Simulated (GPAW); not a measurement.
Runs of GPAW 26.7.0 on SiC (Moissanite 3C). It takes space group F-43m (No. 216, cubic). Conventional cell: a = 4.358 Å, b = 4.358 Å, c = 4.358 Å, α = 90.00°, β = 90.00°, γ = 90.00°. Around Si (site symmetry -43m) lie 4 C at 1.89 Å. C (site symmetry -43m) is surrounded by 4 Si at 1.89 Å. 

```tsv
task	level	cell	k mesh	cutoff (eV)	smearing	maxiter	eps inf used	exx fraction	response ecut	response k mesh	mesh quality	gap on the mesh (eV)
single point	PBE	as given	8 × 8 × 8	600	fermi-dirac 0.01 eV	150	-	-	-	-	not flagged	1.35
one-shot levels on a semilocal density	r2SCAN	as given	7 × 7 × 7	600	fermi-dirac 0.001 eV	150	6.633	-	-	-	not flagged	2.00
hybrid scf	r2SCANh	as given	5 × 5 × 5	600	fermi-dirac 0.001 eV	40	-	0.1	-	-	coarse	2.82
one-shot levels on a semilocal density	SCAN	volume scaled by 0.96	8 × 8 × 8	550	fermi-dirac 0.001 eV	150	-	-	-	-	not flagged	(a)
dielectric tensor	PBE	as given	8 × 8 × 8	600	fermi-dirac 0.001 eV	150	-	-	80 eV	26 × 26 × 26	not flagged	1.35
```

Alike in all rows: potentials or basis GPAW PAW data sets (gpaw-data 1.2.1), pw; no spin polarisation.

Fill in the values left out.

(a) 1.68.

Caveats: some runs use coarse meshes; energy and the plain gap are those of the semilocal run (some runs); the hybrids' values are one shot on its orbitals and mesh (some runs); an odd mesh through Γ misses points on the zone boundary, where band edges often lie (some runs); the scaled meta-GGA exchange is a class typed in the script (some runs); the long-wavelength limit can be off by a per cent or two (some runs).

Time and hardware: 5 timed runs behind this (inputs of 2 atoms) took 6.8 s to 21 min of wall time each (median 4.6 min), on one thread of Arm Neoverse V1. Of these: PBE single point, 6.8 s. The hosts were shared with other jobs.
